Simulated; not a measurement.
## SnS: equation of state with exchange-only PBE

The system is SnS.

```
Sn S
1.0
    11.20000    0.00000    0.00000
     0.00000    3.98700    0.00000
     0.00000    0.00000    4.33400
Sn S
4 4
Direct
  0.88060 0.75000 0.88020
  0.61940 0.25000 0.38020
  0.38060 0.75000 0.61980
  0.11940 0.25000 0.11980
  0.14920 0.75000 0.52070
  0.35080 0.25000 0.02070
  0.64920 0.75000 0.97930
  0.85080 0.25000 0.47930
```

```json
{"Program": "unnamed code", "Task": "equation of state", "Functional": "exchange-only PBE", "Potentials or basis": "built-in PAW", "Cutoff": "420 eV", "Density cutoff": "1680 eV", "k mesh": "3 × 7 × 6", "Occupations": "fermi-dirac, width 0.05 eV", "Spin": "no spin polarisation"}
```

```json
{"Equilibrium volume": "outside the volumes run"}
```

Energy against volume, from the lowest point:
```
volume (Å³/atom)  energy (meV/atom)
          22.740             236.43
          23.224             183.73
          23.708             136.99
          24.192              95.71
          24.675              59.39
          25.159              27.62
          25.643               0.00
```

All runs of the series together: 75 s on 2 threads of Arm Neoverse V2 (shared host).

Caveat: the potentials were made for another functional, which shifts forces and pressure.
